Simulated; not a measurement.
Crystal: GdSe.

```
Gd Se
1.0
     0.00000    2.88550    2.88550
     2.88550    0.00000    2.88550
     2.88550    2.88550    0.00000
Gd Se
1 1
Direct
  0.00000 0.00000 0.00000
  0.50000 0.50000 0.50000
```

Base run:

```yaml
Program: an electronic-structure code
Functional: PBEsol
Potentials_or_basis: built-in PAW
Cutoff: 420 eV
Density_cutoff: 1680 eV
k_mesh: 8 × 8 × 8
Occupations: fermi-dirac, width 0.05 eV
Spin: collinear spin, ferromagnetic start
Starting_moments: "[7.0, 0.0] μB"
```

Its results: band gap on the k mesh none (metal or under the smearing width); pressure -0.6 GPa; net moment 6.75 μB per cell; site moments Gd +6.75; Se -0.03 μB.

Task: The run is repeated on the same cell with these changes: occupations from fermi-dirac, width 0.05 eV to methfessel-paxton, width 0.1 eV; hubbard terms from none to Gd f U = 7 eV; hubbard projectors from none to ortho-atomic. What comes out?

Result: Band gap on the k mesh none (metal or under the smearing width); pressure -0.5 GPa; net moment 7.26 μB per cell; site moments Gd +7.09; Se -0.04 μB.

Caveats: spin-orbit coupling is left out, which moves the levels of the heavy elements; a cell with one magnetic atom can't hold antiferromagnetic order, which such compounds often take; the PAW data sets come from PBE, with cores solved anew for the run's functional, which leaves a small shift of forces and pressure; without U or exact exchange the f levels are misplaced, which can close gaps and shift moments and volumes (some runs); the magnetic or orbital state may not be the lowest (some runs).

Not every run made on this cell is shown here.

Wall time of the runs with 2 atoms in the input: PBEsol single point, 5.7 s; PBEsol+U single point, 8.4 s. They ran on 2 threads of Arm Neoverse V1. The times give a sense of scale, and aren't a controlled comparison. The hosts were shared, and the program was a development build.
